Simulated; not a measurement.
Structures of Nb2O5: which is lowest?

Plane-wave DFT with scalar-relativistic PAW potentials, cutoff 420 eV, Γ-centred meshes chosen by cell and gap, Gaussian smearing with energies taken to zero width. Every cell was relaxed (cell and atoms) in a run of its own, within the symmetry of its start. Functional: PBEsol.

Relaxed structures (starts from databases or built by putting these elements on another compound's sites):
A. C2, 7 atoms in the computed cell, a = 5.962 Å, b = 5.090 Å, c = 5.742 Å, β = 117.7°; sites (symmetry × multiplicity) Nb 1 × 4, O 1 × 4 + 1 × 4 + 2 × 2; start: database
B. C2/m, 7 atoms in the computed cell, a = 12.868 Å, b = 3.820 Å, c = 3.958 Å, β = 90.7°; sites (symmetry × multiplicity) Nb m × 4, O 2/m × 2 + m × 4 + m × 4; start: database

Q: Rank them by energy. Could pressure change the order?

A:
| structure | group | E − E(lowest) (meV/atom) | V (Å³/atom) | gap on mesh (eV) |
| --- | --- | --- | --- | --- |
| B | C2/m | 0.0 | 13.90 | 2.17 |
| A | C2 | 309 | 11.01 | 1.89 |

B is lowest, 309 meV/atom under A. A is denser by 2.88 Å³/atom, so pressure favours it: ΔE/ΔV, with ΔE in eV and 1 eV/Å³ = 160.2 GPa, gives about 17 GPa for equal enthalpy if both cells were rigid; at such pressures compression changes ΔV much, so this is a scale only. Other structures may lie lower than all of these, and vibrations aren't counted.

Run times: of two timed runs behind this (PBEsol cell relaxation; inputs of 7 atoms), the shorter needed 2.2 min of wall time and the longer 2.4 min, on 2 threads of Intel Xeon Platinum 8259CL (Skylake/Cascade Lake) or Intel Xeon at 2.7 GHz. The hosts were shared, so the times are rough. The program was a development build.
